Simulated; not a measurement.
**LDA, PBE, PBEsol and r²SCAN on Bi**

```
CELL_PARAMETERS angstrom
3.48860 -3.13258 0.00000
3.48860 3.13258 0.00000
-1.26023 0.00000 3.11355
ATOMIC_POSITIONS crystal
Bi 0.24694 0.24694 0.14262
Bi 0.75306 0.75306 0.85738
```

Atoms are numbered in the order listed.

Structure from Materials Project entry mp-23157 (possibly hypothetical), not relaxed further.

No spin–orbit coupling, which matters for the heavy atoms here.

One fixed cell is solved with several functionals by LAPW (all electrons), scalar-relativistically. A positive pressure means that the functional wants a larger cell.

The runs use a Γ-centred 9×9×13 k mesh, Fermi–Dirac smearing of 0.05 eV, basis error target 0.25 meV/atom, no spin polarisation.

| setting | P (GPa) | force Bi1 x (eV/Å) | lowest level at Γ above −25 eV, from the valence-band top or, without a gap, the Fermi level (eV) |
| --- | --- | --- | --- |
| r²SCAN | -0.77 | -0.119 | -23.72 |
| LDA | ? | ? | -22.82 |
| PBEsol | -2.41 | -0.052 | -22.87 |
| PBE | 0.09 | -0.040 | -22.95 |

Q: What belongs in the row "LDA", column "P (GPa)"?

A: -3.60.

Q: Give the missing entry: row "LDA", column "force Bi1 x (eV/Å)".

A: -0.074.

Timing: 4 timed runs behind this (inputs of 2 atoms) took 63 s to 2.9 min of wall time each, on one thread (processor not recorded). The program was a development build.
